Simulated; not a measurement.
Formation energy of MnAu4

The computed numbers are results of PBE, scalar-relativistic (collinear spin) in a plane-wave PAW code at 420 eV, 8×8×8 k-mesh, Gaussian smearing of 0.05 eV. The datasets are the program's generated set soft_2.

The chain of runs began from a structure of the Materials Project database, expanded in volume; all values here are this work's own. Such entries can be computed or ordered models and not known phases.

The structure is tetragonal, space group I4/m (No. 87). The conventional cell has a = 6.567 Å, b = 6.567 Å, c = 4.017 Å, α = 90.00°, β = 90.00°, γ = 90.00°. Au (site symmetry m) has 9 Au at 2.86 to 3.01 Å and 3 Mn at 2.87 to 2.94 Å as nearest neighbours. Around Mn (site symmetry 4/m) lie 12 Au at 2.87 to 2.94 Å. (Shells end 15 % past the nearest neighbour.)

The elements were computed in their standard states with the same datasets, cutoff and functional. The compound's run is ferromagnetic, with site spin moments Mn 4.05 μB. Absolute energies hang on the potentials; compare differences alone.

Energy of the relaxed cell (5 atoms, smearing extrapolated to zero): -56496.549 eV. Elements, in eV/atom: Au -13149.329, Mn -3898.849.

Problem. What is the formation energy?

Solution. [-56496.549 − (4 × -13149.329 + 1 × -3898.849)] / 5 = -0.08 eV/atom, or -7 kJ per mole of atoms.

The value is for 0 K, without zero-point energy. A negative value shows stability against the elements alone, not against other compounds or structures.

For elements this heavy, spin–orbit coupling would shift levels and gaps; it isn't included here. The run wasn't fully tested for a lower electronic state. Site moments are of spin, integrated over atomic spheres.

Time and hardware: the run behind this (5 atoms in its input, 2 SCF iterations) took 81 s of wall time on 4 threads of Arm Neoverse V1, with a peak memory of 1.8 GiB. The command was `dft run input.yaml --threads 4 --pin off --max-ram 7168MiB --backend cpu --events-out ev --progress --plain --runs-dir out`. The host was shared, and the program was a development build.
